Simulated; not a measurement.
In₂Se₃: a faulty run and its cure

Intended: In₂Se₃, PBEsol, plane waves and PAW. The input:

```yaml
crystal:
  lattice:
    - [7.5124367856, 0.0, 0.0]
    - [3.7531841596, 6.5082784533, 0.0]
    - [0.0310671762, 0.0535430829, 18.6404140089]
  atoms:
    - { symbol: In, position: [0.33315194, 0.33416877, 0.8103707] }
    - { symbol: In, position: [0.66684806, 0.66583123, 0.1896293] }
    - { symbol: Se, position: [0.0, 0.0, 0.0] }
    - { symbol: Se, position: [0.3334388, 0.33118431, 0.32365472] }
    - { symbol: Se, position: [0.6665612, 0.66881569, 0.67634528] }
basis:
  ecutwfc: 420
kpoints:
  mp_grid: { grid: [4, 4, 1] }
hamiltonian:
  xc: pbesol
scf:
  occupations: { method: gaussian, width: 0.1 }
  max_iter: 87
output:
  forces: true
  stress: true
  eigenvalues: true
```

Command:

```bash
dft run input.yaml --threads 1 --pin off --max-ram 2560MiB --backend cpu --events-out ev --progress --plain --runs-dir out
```

The program printed (HF is the Harris–Foulkes energy, dr2 the density residual in eV):

```text
Pseudopotential: In, paw, valence charge 13, recommended cutoff 420 eV (normal)
Pseudopotential: Se, paw, valence charge 16, recommended cutoff 420 eV (normal)
Crystal: 5 atoms, lattice volume = 911.386 Å³
Basis set: ecut = 420 eV, 17867 PW (Γ), exchange–correlation on 108×108×250 points (8 copies of the dense FFT grid, shifted against one another)
Bands: 45, of which v1, the nominal top of the filled ones, is band 37 counted from 1 (36 counted from 0)
Symmetry: 2 space group operations
Space group: P-1 (ITA 2), of the structure as read, at distance tolerance 9.7e-5 Å
k-points: 10 of 16
PAW frozen core: In, regenerated for the run's functional, and the local potential with it (the file was generated under x = pbe(κ = 0.804, μ = 0.2195), c = pbe(β = 0.0667))
PAW frozen core: Se, regenerated for the run's functional, and the local potential with it (the file was generated under x = pbe(κ = 0.804, μ = 0.2195), c = pbe(β = 0.0667))
Initial density: superposition of atomic densities, corrected by the library's trained network
SCF iter   1: HF=-27315.628339 eV  Δρ=1.72e-2  dr2=1.95e1
SCF iter   2: HF=-27386.022152 eV  Δρ=7.73e-2  dr2=3.65e2  recentre
SCF iter   3: HF=-27314.157141 eV  Δρ=2.81e-2  dr2=6.12e1
SCF iter   4: HF=-27315.406828 eV  Δρ=2.91e-2  dr2=6.39e1
   ...
SCF iter  28: HF=-27311.528236 eV  Δρ=3.76e-6  dr2=2.74e-7
SCF iter  29: HF=-27311.528236 eV  Δρ=3.65e-6  dr2=2.88e-7
SCF iter  30: F=-27311.528236 eV  HF=-27311.528236 eV  Δρ=1.58e-6  dr2=4.73e-8
SCF 1 converged in 30 iterations: F = -27311.528236 eV  dr2 = 4.73e-8
SCF converged after 30 iterations
Free energy (F): -27311.528236 eV
E sigma→0 (E₀):  -27311.351933 eV
Entropy (-TS):   -0.352606 eV (-70.521 meV/atom)
Fermi energy:    -3.132832 eV
--- Forces (eV/Å), atoms counted from 1 ---
  atom   1  In    -0.00051564    -0.00065785    -0.21780129
  atom   2  In     0.00051564     0.00065785     0.21780129
  atom   3  Se     0.00000000     0.00000000     0.00000000
  atom   4  Se     0.00003103    -0.00008989    -0.39567594
  atom   5  Se    -0.00003103     0.00008989     0.39567594
--- Stress (GPa, compression-positive) ---
       -0.568720      -0.000169       0.000674
       -0.000169      -0.568323       0.000562
        0.000674       0.000562      -0.576032
  P = ⅓ Tr σ = -0.5710 GPa (-5.710 kbar)
```

**Question.** What is the cause?
A. A smearing wider than the gap allows
B. Lattice vectors in bohr read as angstrom
C. An atom left out of the cell, with fixed occupations
D. A relaxation cut at too few steps
E. A cutoff far under the potentials' need

**Answer.** B. Every length is 1.89 times too long, so the atoms are nearly free. The cure is the vectors in angstrom.

Mended input, as a difference (which also takes the mesh and smearing and iteration limit of the reference run):

```diff
 crystal:
   lattice:
-    - [7.5124367856, 0.0, 0.0]
-    - [3.7531841596, 6.5082784533, 0.0]
-    - [0.0310671762, 0.0535430829, 18.6404140089]
+    - [3.9754087609, 0.0, 0.0]
+    - [1.986098734, 3.4440312671, 0.0]
+    - [0.0164400351, 0.028333768, 9.864078364]
 kpoints:
-  mp_grid: { grid: [4, 4, 1] }
+  mp_grid: { grid: [10, 10, 4] }
 scf:
-  occupations: { method: gaussian, width: 0.1 }
-  max_iter: 87
+  occupations: { method: gaussian, width: 0.01 }
```

The mended run converges, with a pressure of -1.01 GPa, a largest force of 0.119 eV/Å, a gap on the mesh of 0.19 eV. The faulty run's energy lay 2.89 eV per atom higher.

Time of the mended run: 27 s on 1 thread of AMD EPYC 9R45 96-Core Processor (Zen 5), with other jobs on the host, peak memory 1 GiB.